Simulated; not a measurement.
# ZnCdTe2: the cell at several levels of theory

Aim: relax ZnCdTe2 built on the database structure prototype with PBE, r2SCAN and PBEsol and see how far the functionals disagree on the cell.

Program: an electronic-structure code. PAW datasets, plane waves, zero pressure. Computed at 0 K without zero-point motion; spin polarisation is off.

### Step 1. The structure to begin with

The symmetry is R3m (No. 160, trigonal); conventional cell a = 4.533 Å, c = 22.200 Å, 32.92 Å³ an atom. Near Zn stand 4 Te at 2.67–2.74 Å; near Cd stand 4 Te at 2.82–2.87 Å; near Te stand 3 Zn at 2.74 Å and 1 Cd at 2.87 Å; near Te stand 1 Zn at 2.67 Å and 3 Cd at 2.82 Å.

The structure in full:

```xyz
4
Lattice="2.2666 1.3086 7.3999 -2.2666 1.3086 7.3999 0.0000 -2.6173 7.3999" Properties=species:S:1:pos:R:3 pbc="T T T"
Zn    0.0000    0.0000   11.1045
Cd    0.0000    0.0000   22.1863
Te    0.0000    0.0000   19.3211
Te    0.0000    0.0000    8.4374
```

### Step 2. PBE: cell and atoms

File input.yaml:

```yaml
crystal:
  lattice:
    - [2.266627103, 1.3086377681, 7.3999045717]
    - [-2.266627103, 1.3086377681, 7.3999045717]
    - [0.0, -2.6172755361, 7.3999045717]
  atoms:
    - { symbol: Zn, position: [0.500207, 0.500207, 0.500207] }
    - { symbol: Cd, position: [0.999394, 0.999394, 0.999394] }
    - { symbol: Te, position: [0.87033, 0.87033, 0.87033] }
    - { symbol: Te, position: [0.380069, 0.380069, 0.380069] }
kpoints:
  mp_grid: { grid: [6, 6, 6] }
hamiltonian:
  xc: pbe
scf:
  occupations: { method: fermi_dirac, width: 0.02 }
relax:
  f_tol: 0.005
  cell: {}
```

Command:

```bash
$ dft run input.yaml --threads 2 --pin off --max-ram 2211MiB --backend cpu --events-out ev --progress --plain --runs-dir out
```

The log of the run:

```text
Warning: RAYON_NUM_THREADS=2 ignored (pool sized by the plan → 2); use --threads N
basis.fft_grid_basis auto: the FFT boxes are laid along the combinations [[1, 0, -1], [0, 1, -1], [0, 0, 1]] of the cell's own vectors, 4.533, 4.533 and 7.849 Å long. The dense box has 32×32×54 points. Along the cell's own vectors, as sized, it would have 54×54×54, 2.85 times as many. Of the 6 symmetry operations that the crystal satisfies within crystal.symmetry.tolerance (time reversal apart; of a slab, those that keep its plane) the dense box along the cell's own vectors carries 6, and the one as laid loses 4 of those. basis.fft_grid_basis: typed keeps the cell's own vectors: state it where this run's energies or levels are differenced outside the engine with another run's, or held beside a run that keeps those vectors.
Engine: dft, aarch64-unknown-linux-gnu
Pseudopotentials: kind: paw
Pseudopotential: Zn, paw, valence charge 12, recommended cutoff 420 eV (normal), Zn.paw
Pseudopotential: Cd, paw, valence charge 20, recommended cutoff 420 eV (normal), Cd.paw
Pseudopotential: Te, paw, valence charge 16, recommended cutoff 420 eV (normal), Te.paw
Functional definition: PBE
  parameter kappa = 0.804
  parameter beta = 0.06672455060314922
  exchange = pbe_x(kappa = kappa, mu = beta*pi^2/3)
  correlation = pbe_c(beta = beta)
Crystal: 4 atoms, lattice volume = 131.697 Å³
Basis set: ecut = 420 eV, 2527 PW (Γ), FFT grids on a1−a3, a2−a3, a3, exchange–correlation on 64×64×108 points (8 copies of the dense FFT grid, shifted against one another)
Bands: 39, of which v1, the nominal top of the filled ones, is band 32 counted from 1 (31 counted from 0)
Symmetry: 6 space group operations
Space group: R3m (ITA 160), of the structure as read, at distance tolerance 5.1e-5 Å
k-points: 32 of 216 (time reversal used)
Non-local potential: Zn, projectors of the file, l = 0: 2, l = 1: 2, l = 2: 3, l = 3: 1
Non-local potential: Cd, projectors of the file, l = 0: 3, l = 1: 2, l = 2: 2, l = 3: 1
Non-local potential: Te, projectors of the file, l = 0: 2, l = 1: 2, l = 2: 2, l = 3: 2
PAW form: soft (Blöchl's): semilocal exchange-correlation on the pseudo side does not see the compensation charge
PAW one-centre angular grid: Zn, 590 points (default); XC on 64 Gauss nodes
PAW one-centre angular grid: Cd, 590 points (default); XC on 64 Gauss nodes
PAW one-centre angular grid: Te, 590 points (default); XC on 64 Gauss nodes
Initial density: superposition of atomic densities (neutral atoms: chi_scale 0, normalization atom), corrected by the library's trained network
Initial wavefunctions: pseudopotential atomic-orbital guess
Functional: x = pbe(κ = 0.804, μ = 0.2195149727645171), c = pbe(β = 0.06672455060314922)
SCF iter   1: F=—  HF=-25535.181991 eV  |F-HF|=—  |Δ(HF+E_count)|=         —  Δρ=1.20e-3  dr2=4.77e-3  ethr=1.77e-3  ⟨swp⟩=7.7  Hψ=5291  notcnv=0  defer=4
preconditioner: auto → Resta (q_TF=auto, 2.419 Å⁻¹)  ε∞=4.3  [insulator: Δε(μ)=0.635 eV  Ē_g=10.614 eV  σ=0.020 eV  W_gap=1.00  n_scr=28 (ndim 8)  ℏωp=19.4 eV  f_vac=0.165  D(μ)=0.00/eV (n_scr^D=0)  ε∞_Penn≈4.3]
SCF iter   2: F=—  HF=-25535.181459 eV  |F-HF|=—  |Δ(HF+E_count)|=   5.32e-4  Δρ=7.75e-4  dr2=1.72e-3  ethr=7.46e-6  ⟨swp⟩=2.2  Hψ=2245  notcnv=0  defer=65
SCF iter   3: F=—  HF=-25535.181426 eV  |F-HF|=—  |Δ(HF+E_count)|=   3.31e-5  Δρ=4.79e-4  dr2=1.97e-4  ethr=2.69e-6  ⟨swp⟩=2.0  Hψ=1916  notcnv=0  defer=65
SCF iter   4: F=—  HF=-25535.181379 eV  |F-HF|=—  |Δ(HF+E_count)|=   4.65e-5  Δρ=1.61e-4  dr2=5.79e-5  ethr=3.08e-7  ⟨swp⟩=2.1  Hψ=1666  notcnv=0  defer=65
SCF iter   5: F=—  HF=-25535.181402 eV  |F-HF|=—  |Δ(HF+E_count)|=   2.28e-5  Δρ=1.10e-4  dr2=1.93e-5  ethr=9.05e-8  ⟨swp⟩=2.0  Hψ=1530  notcnv=0  defer=65
SCF iter   6: F=—  HF=-25535.181420 eV  |F-HF|=—  |Δ(HF+E_count)|=   1.81e-5  Δρ=4.91e-5  dr2=3.82e-6  ethr=3.02e-8  ⟨swp⟩=2.0  Hψ=1747  notcnv=0  defer=65
SCF iter   7: F=—  HF=-25535.181425 eV  |F-HF|=—  |Δ(HF+E_count)|=   4.58e-6  Δρ=1.18e-5  dr2=2.63e-7  ethr=5.97e-9  ⟨swp⟩=2.0  Hψ=2174  notcnv=0  defer=65
SCF iter   8: F=-25535.181425 eV  HF=-25535.181425 eV  |F-HF|=1.90e-8  |Δ(HF+E_count)|=   6.31e-7  Δρ=5.10e-6  dr2=4.49e-8  ethr=1.56e-10  ⟨swp⟩=5.0  Hψ=4169  notcnv=0
SCF 1 converged in 8 iterations: F = -25535.181425 eV  dr2 = 4.49e-8
relax step   1: F+E_penalty+E_count = -25535.18142543 eV  Δ(F+E_penalty+E_count) = +0.000e0 eV  max|allowed force component| = 7.574e-2 eV/Å  Δτ_max = 0.0000 Å  P = -0.099 GPa  Ω = 131.697 Å³  (8 SCF iters, dr2 threshold 1.00e-7 eV, accepted)
Crystal: 4 atoms, lattice volume = 131.088 Å³
Initial density: handed on by an earlier stage of this run
Initial wavefunctions: those handed on with the density
iter 1 solved again at ethr=2.52e-6 eV; its pass at ethr=3.10e-3 eV (dr2=1.61e-3 eV) is discarded
SCF iter   1: F=—  HF=-25535.182857 eV  |F-HF|=—  |Δ(HF+E_count)|=         —  Δρ=1.03e-3  dr2=1.68e-3  ethr=2.52e-6  ⟨swp⟩=2.6  Hψ=6245  notcnv=0
preconditioner: auto → Resta (q_TF=auto, 2.421 Å⁻¹)  ε∞=4.4  [insulator: Δε(μ)=0.631 eV  Ē_g=10.620 eV  σ=0.020 eV  W_gap=1.00  n_scr=28 (ndim 8)  ℏωp=19.5 eV  f_vac=0.160  D(μ)=0.00/eV (n_scr^D=0)  ε∞_Penn≈4.4]
SCF iter   2: F=—  HF=-25535.182454 eV  |F-HF|=—  |Δ(HF+E_count)|=   4.03e-4  Δρ=4.83e-4  dr2=3.88e-4  ethr=2.52e-6  ⟨swp⟩=2.1  Hψ=1711  notcnv=0
SCF iter   3: F=—  HF=-25535.182375 eV  |F-HF|=—  |Δ(HF+E_count)|=   7.89e-5  Δρ=1.44e-4  dr2=5.46e-5  ethr=6.07e-7  ⟨swp⟩=2.2  Hψ=1725  notcnv=0
SCF iter   4: F=—  HF=-25535.182356 eV  |F-HF|=—  |Δ(HF+E_count)|=   1.94e-5  Δρ=1.53e-4  dr2=2.18e-5  ethr=8.53e-8  ⟨swp⟩=2.0  Hψ=1693  notcnv=0
SCF iter   5: F=—  HF=-25535.182345 eV  |F-HF|=—  |Δ(HF+E_count)|=   1.12e-5  Δρ=3.38e-5  dr2=1.63e-6  ethr=3.41e-8  ⟨swp⟩=2.0  Hψ=1610  notcnv=0
SCF iter   6: F=-25535.182346 eV  HF=-25535.182346 eV  |F-HF|=2.78e-7  |Δ(HF+E_count)|=   1.03e-6  Δρ=1.25e-5  dr2=2.52e-7  ethr=5.60e-10  ⟨swp⟩=5.0  Hψ=4461  notcnv=0
SCF 2 converged in 6 iterations: F = -25535.182346 eV  dr2 = 2.52e-7
relax step   2: F+E_penalty+E_count = -25535.18234582 eV  Δ(F+E_penalty+E_count) = -9.204e-4 eV  max|allowed force component| = 6.477e-2 eV/Å  Δτ_max = 0.0255 Å  P = +0.032 GPa  Ω = 131.088 Å³  energy of the carried Pulay correction = +1.500e-4 eV  (6 SCF iters, dr2 threshold 3.58e-7 eV, accepted)
Crystal: 4 atoms, lattice volume = 131.248 Å³
Basis set: ecut = 420 eV, 2539 PW (Γ), FFT grids on a1−a3, a2−a3, a3, exchange–correlation on 64×64×108 points (8 copies of the dense FFT grid, shifted against one another)
iter 1 solved again at ethr=3.88e-7 eV; its pass at ethr=3.10e-3 eV (dr2=2.48e-4 eV) is discarded
SCF iter   1: F=—  HF=-25535.182827 eV  |F-HF|=—  |Δ(HF+E_count)|=         —  Δρ=4.11e-4  dr2=2.53e-4  ethr=3.88e-7  ⟨swp⟩=3.2  Hψ=6308  notcnv=0
preconditioner: auto → Resta (q_TF=auto, 2.421 Å⁻¹)  ε∞=4.4  [insulator: Δε(μ)=0.618 eV  Ē_g=10.616 eV  σ=0.020 eV  W_gap=1.00  n_scr=28 (ndim 8)  ℏωp=19.4 eV  f_vac=0.161  D(μ)=0.00/eV (n_scr^D=0)  ε∞_Penn≈4.4]
SCF iter   2: F=—  HF=-25535.182766 eV  |F-HF|=—  |Δ(HF+E_count)|=   6.04e-5  Δρ=1.94e-4  dr2=5.93e-5  ethr=3.88e-7  ⟨swp⟩=2.0  Hψ=1584  notcnv=0
SCF iter   3: F=—  HF=-25535.182752 eV  |F-HF|=—  |Δ(HF+E_count)|=   1.42e-5  Δρ=5.16e-5  dr2=7.35e-6  ethr=9.27e-8  ⟨swp⟩=2.0  Hψ=1746  notcnv=0
SCF iter   4: F=—  HF=-25535.182753 eV  |F-HF|=—  |Δ(HF+E_count)|=   3.43e-7  Δρ=6.33e-5  dr2=3.44e-6  ethr=1.15e-8  ⟨swp⟩=2.0  Hψ=1626  notcnv=0
SCF iter   5: F=-25535.182751 eV  HF=-25535.182751 eV  |F-HF|=9.74e-8  |Δ(HF+E_count)|=   2.02e-6  Δρ=1.22e-5  dr2=1.95e-7  ethr=4.10e-10  ⟨swp⟩=4.0  Hψ=4995  notcnv=0
SCF 3 converged in 5 iterations: F = -25535.182751 eV  dr2 = 1.95e-7
relax step   3: F+E_penalty+E_count = -25535.18275070 eV  Δ(F+E_penalty+E_count) = -4.049e-4 eV  max|allowed force component| = 4.753e-3 eV/Å  Δτ_max = 0.0091 Å  P = -0.000 GPa  Ω = 131.248 Å³  energy of the carried Pulay correction = +1.106e-4 eV  (5 SCF iters, dr2 threshold 2.62e-7 eV, accepted)
Initial wavefunctions: pseudopotential atomic-orbital guess (no wavefunctions were taken with the density)
iter 1 solved again at ethr=3.21e-7 eV; its pass at ethr=3.10e-3 eV (dr2=2.06e-4 eV) is discarded
SCF iter   1: F=—  HF=-25535.182360 eV  |F-HF|=—  |Δ(HF+E_count)|=         —  Δρ=7.66e-5  dr2=3.55e-7  ethr=3.21e-7  ⟨swp⟩=3.5  Hψ=8639  notcnv=0
preconditioner: auto → Resta (q_TF=auto, 2.421 Å⁻¹)  ε∞=4.4  [insulator: Δε(μ)=0.625 eV  Ē_g=10.616 eV  σ=0.020 eV  W_gap=1.00  n_scr=28 (ndim 8)  ℏωp=19.4 eV  f_vac=0.161  D(μ)=0.00/eV (n_scr^D=0)  ε∞_Penn≈4.4]
SCF iter   2: F=—  HF=-25535.182575 eV  |F-HF|=—  |Δ(HF+E_count)|=   2.15e-4  Δρ=3.93e-5  dr2=1.63e-7  ethr=5.54e-10  ⟨swp⟩=3.1  Hψ=2634  notcnv=0
SCF iter   3: F=—  HF=-25535.182636 eV  |F-HF|=—  |Δ(HF+E_count)|=   6.08e-5  Δρ=1.52e-5  dr2=4.94e-8  ethr=2.55e-10  ⟨swp⟩=2.0  Hψ=1558  notcnv=0
SCF iter   4: F=—  HF=-25535.182646 eV  |F-HF|=—  |Δ(HF+E_count)|=   9.99e-6  Δρ=2.66e-6  dr2=7.51e-9  ethr=7.71e-11  ⟨swp⟩=2.0  Hψ=1822  notcnv=0
SCF iter   5: F=—  HF=-25535.182646 eV  |F-HF|=—  |Δ(HF+E_count)|=   2.32e-7  Δρ=9.91e-7  dr2=1.24e-9  ethr=1.17e-11  ⟨swp⟩=2.0  Hψ=1824  notcnv=0
SCF iter   6: F=—  HF=-25535.182646 eV  |F-HF|=—  |Δ(HF+E_count)|=   1.23e-8  Δρ=2.16e-7  dr2=7.19e-11  ethr=1.94e-12  ⟨swp⟩=2.0  Hψ=2240  notcnv=0
SCF iter   7: F=-25535.182646 eV  HF=-25535.182646 eV  |F-HF|=1.82e-11  |Δ(HF+E_count)|=  5.46e-11  Δρ=8.16e-8  dr2=8.64e-12  ethr=1.00e-12  ⟨swp⟩=5.0  Hψ=4143  notcnv=0
SCF 4 converged in 7 iterations: F = -25535.182646 eV  dr2 = 8.64e-12
relax step   4: F+E_penalty+E_count = -25535.18264634 eV  Δ(F+E_penalty+E_count) = +1.044e-4 eV  max|allowed force component| = 4.796e-3 eV/Å  Δτ_max = 0.0000 Å  P = +0.000 GPa  Ω = 131.248 Å³  stress off target by 1.47e-2 GPa  SCF on the basis re-selected at this cell (its energy is not comparable with the rows above)  (7 SCF iters)
basis re-selected at this cell: Δ(F+E_penalty+E_count) = +1.044e-4 eV, ΔP = +0.000 GPa vs the last step (what re-selecting the basis moved, of the pressure what is left beyond the Pulay correction that the steps carried, after the strain that the cell walked since its last selection, with what the two solves' SCF thresholds leave and, on support functions, any second-order correction that the steps lacked; it is no measure of the basis error at this ecutwfc). This SCF's stress stands 1.47e-2 GPa from its target on what of the cell is left free (relax.cell.stress_tol is 5.00e-2 GPa) and its largest allowed force component is 4.80e-3 eV/Å (relax.f_tol is 5.00e-3 eV/Å): within both
SCF converged after 7 iterations
Free energy (F): -25535.182646 eV
Harris-Foulkes:  -25535.182646 eV  (|F-HF|=1.82e-11)
Internal energy: -25535.182646 eV  (E = F + TS)
E sigma→0 (E₀):  -25535.182646 eV
Fermi energy:    6.959657 eV
--- Per-component energies (eV) ---
  E_band       = -1095.214244
  E_kinetic    = 995.359967
  E_local      = -8970.749790  (includes V_loc(G=0)·N_el)
  E_nonlocal   = 27.346621
  E_hartree    = 4516.058060
  E_xc         = -561.153571
  E_vxc        = -480.038807  (∫ρ·V_xc dr)
  E_paw        = -15237.088590  (= ΣΔE_a)
  E_vpaw       = -1699.247782  (= ΣTr[D̂ρ^β])
  E_aug_tail   = -0.000714  (compensation charges beyond the density's cutoff)
  E_ewald      = -6304.954630
  E_smearing   = -0.000000  (= −TS)
  E_closure    = 0.000000  (closes the sum)
  Σ components = -25535.182646   (vs F -25535.182646, Δ=0.00e0)
--- Forces (eV/Å), atoms counted from 1 ---
  atom   1  Zn    -0.00000000     0.00000000     0.00479582
  atom   2  Cd    -0.00000000     0.00000000     0.00102131
  atom   3  Te     0.00000000    -0.00000000    -0.00327673
  atom   4  Te     0.00000000    -0.00000000    -0.00254017
  max |Σ_I F_I| component: 2.33e-7 eV/Å
--- Stress (GPa, compression-positive) ---
       -0.007174       0.000000       0.000000
        0.000000      -0.007174       0.000000
        0.000000       0.000000       0.014740
  P = ⅓ Tr σ = 0.0001 GPa (0.001 kbar)
--- Relaxed structure (3 steps of the walk, 3 accepted, 1 SCFs on fresh bases) ---
  F+E_penalty+E_count = -25535.18264634 eV   max|allowed force component| = 4.796e-3 eV/Å   (the final SCF, on the basis selected at the relaxed cell)
  cell:  # Å, volume = 131.2480 Å³
    - [2.2599557624396667, 1.304786067817895, 7.418265223371777]
    - [-2.2599557624396667, 1.304786067817895, 7.418265223371777]
    - [1.1432814557659276e-33, -2.6095721355856663, 7.418265223380594]
  atoms:
    - { symbol: Zn, position: [0.5004433729560339, 0.5004433729560339, 0.500443372956034] }
    - { symbol: Cd, position: [0.9986549105154651, 0.9986549105154651, 0.9986549105154653] }
    - { symbol: Te, position: [0.8705285420385084, 0.8705285420385084, 0.8705285420385085] }
    - { symbol: Te, position: [0.38037317448999275, 0.38037317448999275, 0.38037317448999286] }
```

Run time: 29 s. Hardware: 2 threads of Arm Neoverse V1, shared host; peak memory 0.46 GiB.

Step by step:

| step | energy change (meV/atom) | largest force (eV/Å) | pressure (GPa) | volume (Å³/atom) |
| --- | --- | --- | --- | --- |
| 1 | 0.0 | 0.0757 | -0.10 | 32.924 |
| 2 | -0.2 | 0.0648 | 0.03 | 32.772 |
| 3 | -0.3 | 0.0048 | 0.00 | 32.812 |
| 4 | -0.3 | 0.0048 | 0.00 | 32.812 |

The table lists every geometry solved, with passes on a fresh basis, whose energies don't compare exactly with the rows above.

|  | before | after | change |
| --- | --- | --- | --- |
| a (Å) | 4.533 | 4.520 | -0.29 % |
| c (Å) | 22.200 | 22.255 | +0.25 % |
| volume (Å³/atom) | 32.924 | 32.812 | -0.34 % |
| shortest distance (Å) | 2.667 | 2.672 | +0.19 % |
| space group | R3m | R3m | same |

(Continued in part 2 of 3.)
